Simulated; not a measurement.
CaP₂H₂O₇: what a change does to the field gradients

Base: an entry of the Crystallography Open Database (COD), its atoms then relaxed with PBE in this cell.

```
Ca H P O
1.0
     3.66380   -4.06410    0.00000
     3.66380    4.06410    0.00000
    -1.90290    0.00000    9.57596
Ca H P O
2 4 4 14
Direct
  0.00000 0.00000 0.00000
  0.00000 0.00000 0.50000
  0.08249 0.49331 0.34839
  0.50669 0.91751 0.15161
  0.91751 0.50669 0.65161
  0.49331 0.08249 0.84839
  0.77854 0.55087 0.18891
  0.44913 0.22146 0.31109
  0.22146 0.44913 0.81109
  0.55087 0.77854 0.68891
  0.73225 0.78165 0.12357
  0.21835 0.26775 0.37643
  0.26775 0.21835 0.87643
  0.78165 0.73225 0.62357
  0.98195 0.63544 0.32487
  0.36456 0.01805 0.17513
  0.01805 0.36456 0.67513
  0.63544 0.98195 0.82487
  0.84839 0.33336 0.09993
  0.66664 0.15161 0.40007
  0.15161 0.66664 0.90007
  0.33336 0.84839 0.59993
  0.52294 0.47706 0.25000
  0.47706 0.52294 0.75000
```

Atoms are numbered from 1 in the order listed; like atoms form one site, named after its first atom.

Computed with an electronic-structure code: DFT, PBE, plane waves and PAW, scalar-relativistic, 420 eV cutoff, Γ-centred 4×4×3 k-points, Fermi–Dirac smearing 0.02 eV.

Gradients in 10²¹ V/m², for some of the sites:

```json
{"site": "Ca1", "atoms": "1", "V_zz base": "-3.31", "η base": "0.96", "V_zz variant": "3.70", "η variant": "0.92"}
{"site": "Ca2", "atoms": "2", "V_zz base": "-3.31", "η base": "0.96", "V_zz variant": "3.33", "η variant": "0.93"}
{"site": "H4", "atoms": "4", "V_zz base": "2.09", "η base": "0.13", "V_zz variant": "2.09", "η variant": "0.12"}
{"site": "H6", "atoms": "6", "V_zz base": "2.09", "η base": "0.13", "V_zz variant": "2.04", "η variant": "0.13"}
{"site": "P8", "atoms": "8", "V_zz base": "-5.44", "η base": "0.80", "V_zz variant": "-5.51", "η variant": "0.79"}
{"site": "P9", "atoms": "9", "V_zz base": "-5.44", "η base": "0.80", "V_zz variant": "-4.83", "η variant": "0.69"}
{"site": "P10", "atoms": "10", "V_zz base": "-5.44", "η base": "0.80", "V_zz variant": "7.24", "η variant": "0.35"}
{"site": "O13", "atoms": "13", "V_zz base": "8.68", "η base": "0.39", "V_zz variant": "8.55", "η variant": "0.44"}
{"site": "O14", "atoms": "14", "V_zz base": "8.68", "η base": "0.39", "V_zz variant": "10.25", "η variant": "0.39"}
{"site": "O17", "atoms": "17", "V_zz base": "10.75", "η base": "0.98", "V_zz variant": "10.69", "η variant": "0.99"}
{"site": "O18", "atoms": "18", "V_zz base": "10.75", "η base": "0.98", "V_zz variant": "8.99", "η variant": "1.00"}
{"site": "O21", "atoms": "21", "V_zz base": "8.46", "η base": "0.04", "V_zz variant": "8.37", "η variant": "0.05"}
{"site": "O22", "atoms": "22", "V_zz base": "8.46", "η base": "0.04", "V_zz variant": "8.30", "η variant": "0.12"}
{"site": "O24", "atoms": "24", "V_zz base": "12.69", "η base": "0.54", "V_zz variant": "12.68", "η variant": "0.67"}
```

(1) Which change was made?
A. atom 10 (P) moved by 0.15 Å along (0.102, 0.096, 0.054) Å
B. volume scaled by 0.98, ions relaxed
C. x and y compressed by 1 %, ions relaxed

Results:

(1) A. It leaves 24 symmetry-distinct sites where the base has 7, which no other option does. The largest change of V_zz along a kept axis is on O18, from 10.75 to 8.99. The whole tensor moves most on P10, by 4.35 along its most changed direction. In per cent, |V_zz| changes by -2 to 0 on H, -11 to +1 on P, -16 to +18 on O (all sites that start above 0.5, bar those whose gradient vanishes or changes sign or whose main axis turns by over 40°). On P10, Ca1, Ca2 the largest principal value lies along another axis in the second run, so the two V_zz can't be compared directly. The table leaves out 10 of the 24 sites, with |V_zz| up to 12.71; their tensors move by 0.09 at most along any direction. The statements above cover all sites.

For the variant: The atoms aren't relaxed after the move (largest force 8.0 eV/Å).

Run times: 4 timed runs behind this (inputs of 24 atoms) needed 61 s to 2.1 min of wall time each, on one thread of Intel Xeon 6975P-C (Granite Rapids). Launch command: `dft run input.yaml --threads 1 --pin off --max-ram 3072MiB --backend cpu --events-out ev --progress --plain --runs-dir out`. The hosts were shared with other jobs. The program was a development build.
